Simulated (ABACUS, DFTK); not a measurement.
This is a calculation of CsH for ABACUS 3.10.1. Atoms were shifted at random by some hundredths of an Å from the given cell, which wasn't relaxed again for these runs. 

INPUT

```
INPUT_PARAMETERS
suffix              CsH
calculation         scf
basis_type          pw
pseudo_dir          ./
symmetry            1
dft_functional      pbesol
ecutwfc             73
pseudo_rcut         7
nspin               1
nbands              9
ks_solver           dav
smearing_method     fd
smearing_sigma      0.00367493
scf_thr             1e-08
scf_nmax            100
mixing_type         broyden
mixing_beta         0.7
cal_force           1
cal_stress          1
out_chg             1
out_pot             2
out_elf             1
```

STRU

```
ATOMIC_SPECIES
Cs 132.9055 Cs.upf
H 1.0080 H.upf

LATTICE_CONSTANT
1.8897261246

LATTICE_VECTORS
0.0000000000 3.1880000000 3.1880000000
3.1880000000 0.0000000000 3.1880000000
3.1880000000 3.1880000000 0.0000000000

ATOMIC_POSITIONS
Direct

Cs
0.0
1
0.0020850000 0.0096250000 0.0022070000 1 1 1

H
0.0
1
0.5024040000 0.4924430000 0.5070100000 1 1 1
```

The input KPT:

```
K_POINTS
0
Gamma
7 7 7 0 0 0
```

Potentials or basis: PseudoDojo NC SR 0.4.1 PBEsol standard, plane waves.

Run with:

```console
$ OMP_NUM_THREADS=1 mpirun -np 4 abacus > log
```

Task: Translate it to DFTK 0.8.2. Potentials or basis there: PseudoDojo SR PBEsol 0.4.1 standard (PBEsol), cutoff 980 eV.

Result: As run (cutoffs and basis follow the program's own potentials, and thresholds, step limits or extra output files can differ):

The input run.jl:

```julia
using DFTK
using PseudoPotentialData
using Unitful, UnitfulAtomic
using LinearAlgebra, Printf
include("save.jl")
disable_threading()

# lattice vectors are the columns
lattice = austrip(1u"Å") * [           0.0          3.188          3.188;
                    3.188            0.0          3.188;
                    3.188          3.188            0.0]
symbols   = [:Cs, :H]
positions = [[0.002085, 0.009625, 0.002207],
             [0.502404, 0.492443, 0.50701]]
pseudopotentials = PseudoFamily("dojo.nc.sr.pbesol.v0_4_1.standard.upf")
elements = Dict(s => ElementPsp(s, pseudopotentials) for s in unique(symbols))
atoms    = [elements[s] for s in symbols]

build_model(lattice, positions; symmetries=true) =
    model_DFT(lattice, atoms, positions;
              functionals=PBEsol(),
              temperature=austrip(0.05u"eV"),
              smearing=Smearing.FermiDirac(),
              symmetries)
Ecut  = 36.0  # hartree
kgrid = [7, 7, 7]
tol   = 1e-6
to_GPa = ustrip(uconvert(u"GPa", 1u"hartree/bohr^3"))

model = build_model(lattice, positions)
basis = PlaneWaveBasis(model; Ecut, kgrid)
display(basis)
scfres = self_consistent_field(basis;
                               tol,
                               nbandsalg=AdaptiveBands(model; n_bands_converge=10))
display(scfres.energies)
@printf "Fermi level: %.6f eV\n" ustrip(auconvert(u"eV", something(scfres.εF, NaN)))
forces = compute_forces_cart(scfres)
println("Forces (eV/Å)")
for (s, f) in zip(symbols, forces)
    @printf "%-3s %12.6f %12.6f %12.6f\n" s ustrip.(auconvert.(u"eV/Å", f))...
end
stress = compute_stresses_cart(scfres)
println("Stress (GPa)")
display(round.(stress * to_GPa; digits=4))
println("Levels at the first k-point (eV): ", round.(ustrip.(auconvert.(u"eV", scfres.eigenvalues[1][1:scfres.n_bands_converge])); digits=4))
save_scf!(scfres; forces, stress)
```

Potentials or basis: dojo.nc.sr.pbesol.v0_4_1.standard.upf (PBEsol).

Command:

```bash
$ julia --threads=1 run.jl  # save.jl only writes the numbers to a file and isn't shown; printed stress counts tension as positive
```

Both were run:

|  | ABACUS | DFTK |
| --- | --- | --- |
| Pressure | -0.5 GPa | -0.5 GPa |
| Energy over the undisturbed cell | 0.6 meV/atom | 0.6 meV/atom |

Pressure is positive in compression.

Wall-clock times with 2 atoms in the input: PBEsol single point in ABACUS, 60 s on 4 MPI ranks of Intel Xeon Platinum 8259CL (Skylake/Cascade Lake). The hosts were shared, so the times are rough.
